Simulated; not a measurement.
What does the program print for the nuclei with this input?

The cell is a computed structure from the Materials Project (it need not be an observed phase), atoms as given.

```yaml
crystal:
  lattice:
    - [-1.9553440065, 1.9553440065, 14.0916181239]
    - [1.9553440065, -1.9553440065, 14.0916181239]
    - [1.9553440065, 1.9553440065, -14.0916181239]
  atoms:
    - { symbol: Sr, position: [0.5684863, 0.5684863, 0.0] }
    - { symbol: Sr, position: [0.4315137, 0.4315137, 0.0] }
    - { symbol: Sr, position: [0.29758594, 0.29758594, 0.0] }
    - { symbol: Sr, position: [0.70241406, 0.70241406, 0.0] }
    - { symbol: Ti, position: [0.0, 0.0, 0.0] }
    - { symbol: Ti, position: [0.85990863, 0.85990863, 0.0] }
    - { symbol: Ti, position: [0.14009137, 0.14009137, 0.0] }
    - { symbol: O, position: [0.63890084, 0.13890084, 0.5] }
    - { symbol: O, position: [0.79064082, 0.79064082, 0.0] }
    - { symbol: O, position: [0.20935918, 0.20935918, 0.0] }
    - { symbol: O, position: [0.0, 0.5, 0.5] }
    - { symbol: O, position: [0.5, 0.0, 0.5] }
    - { symbol: O, position: [0.06946709, 0.06946709, 0.0] }
    - { symbol: O, position: [0.93053291, 0.93053291, 0.0] }
    - { symbol: O, position: [0.13890084, 0.63890084, 0.5] }
    - { symbol: O, position: [0.86109916, 0.36109916, 0.5] }
    - { symbol: O, position: [0.36109916, 0.86109916, 0.5] }
kpoints:
  mp_grid: { grid: [8, 8, 8] }
scf:
  occupations: { method: fermi_dirac, width: 0.02 }
hamiltonian:
  xc: r2scan
  pseudopotentials: { kind: paw, frozen_core: stored }
output:
  forces: true
  stress: true
  populations: true
  efg: { quadrupole_moments_barn: { Sr: 0.305, Ti: 0.247, O: -0.02558 } }
```

```sh
dft run input.yaml --threads 1 --pin off --max-ram 3072MiB --backend cpu --events-out ev --progress --plain --runs-dir out
```

Of the output, the block on the nuclei alone is shown; the set-up, the SCF iterations, energies, forces and stress are cut. One atom of each set with nearly equal values is shown.

```
--- PAW observables at the nuclei: V_zz in 10²¹ V/m², potentials from the cell's mean, atoms counted from 1 ---
  atom   1  Sr V_zz =    +0.716739   η = 0.0000   by run symmetry: allowed   C_q = +5.2859 MHz
            electrostatic potential = -5511.797088 V   contact ρ = none
  atom   3  Sr V_zz =    -4.566437   η = 0.0000   by run symmetry: allowed   C_q = -33.6769 MHz
            electrostatic potential = -5511.868131 V   contact ρ = none
  atom   5  Ti V_zz =    -0.252519   η = 0.0000   by run symmetry: allowed   C_q = -1.5082 MHz
            electrostatic potential = -2527.868313 V   contact ρ = none
  atom   6  Ti V_zz =    -0.516364   η = 0.0000   by run symmetry: allowed   C_q = -3.0839 MHz
            electrostatic potential = -2527.794779 V   contact ρ = none
  atom   8  O  V_zz =    +1.731308   η = 0.4300   by run symmetry: allowed   C_q = -1.0709 MHz
            electrostatic potential = -626.300618 V   contact ρ = none
  atom   9  O  V_zz =    -0.494545   η = 0.0000   by run symmetry: allowed   C_q = +0.3059 MHz
            electrostatic potential = -626.544021 V   contact ρ = none
  atom  11  O  V_zz =    +1.700538   η = 0.2296   by run symmetry: allowed   C_q = -1.0518 MHz
            electrostatic potential = -626.435325 V   contact ρ = none
  atom  13  O  V_zz =    +1.716560   η = 0.0000   by run symmetry: allowed   C_q = -1.0617 MHz
            electrostatic potential = -626.548403 V   contact ρ = none
```

Hardware: 1 thread of Intel Xeon Platinum 8259CL CPU @ 2.50GHz (Skylake/Cascade Lake) (x86_64; 16 cores open to the job, memory cap 3.0 GiB, no GPU), a shared host with a load of 0.3 a core. Wall time 2.5 min, CPU time 2.5 min, peak memory 1.4 GiB.

Without spin–orbit coupling (the program notes it for Sr) the gradients can shift by some per cent, and by up to a factor of two, as the program warns.
